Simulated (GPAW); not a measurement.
Al3Pd2 in GPAW: the effect of target pressure

The system is Al3Pd2.

```
Pd Al
1.0
     4.21215    0.00000    0.00000
    -2.10608    3.64783    0.00000
     0.00000    0.00000    5.17238
Pd Al
2 3
Cartesian
  2.1061 1.2159 4.3610
  0.0000 2.4319 0.8114
  2.1061 1.2159 1.8366
  0.0000 2.4319 3.3358
  0.0000 0.0000 0.0000
```

The cell comes from a database or a generator and needn't be the stable form of this composition.

Alike in all runs:

```yaml
Program: GPAW 26.7.0
Task: relaxation of cell and atoms
Functional: PBEsol
Potentials_or_basis: PAW data sets generated in the run's folder for this functional
Cutoff: 600 eV
Basis: pw
k_mesh: 5 × 5 × 4
Occupations: fermi-dirac, width 0.05 eV
Spin: no spin polarisation
```

Each run relaxes the cell or the atoms first.

```csv
target pressure,target pressure,relaxed volume (Å³/atom)
0 GPa,-,15.84
2 GPa,2 GPa,15.61
5 GPa,5 GPa,15.31
10 GPa,10 GPa,14.88
20 GPa,20 GPa,?
30 GPa,30 GPa,13.60
```

**Question.** What does the run with target pressure 20 GPa give?

**Answer.** Relaxed volume 14.17 Å³/atom.

Worked out: In Murnaghan's law V^(-B') rises as a straight line in P. The other rows fit best with B' = 4.4, V0 = 15.84 Å³/atom and B0 = 138 GPa, which gives 14.16 Å³/atom at 20 GPa, against the run's 14.17.

Caveats: the real-space grid changes only in steps as the cell moves.

Timing: 6 timed runs behind this (PBEsol cell relaxation; inputs of 5 atoms) took 3 to 3.9 min of wall time each (median 3.4 min), on one thread of Arm Neoverse V2. The hosts were shared with other jobs.
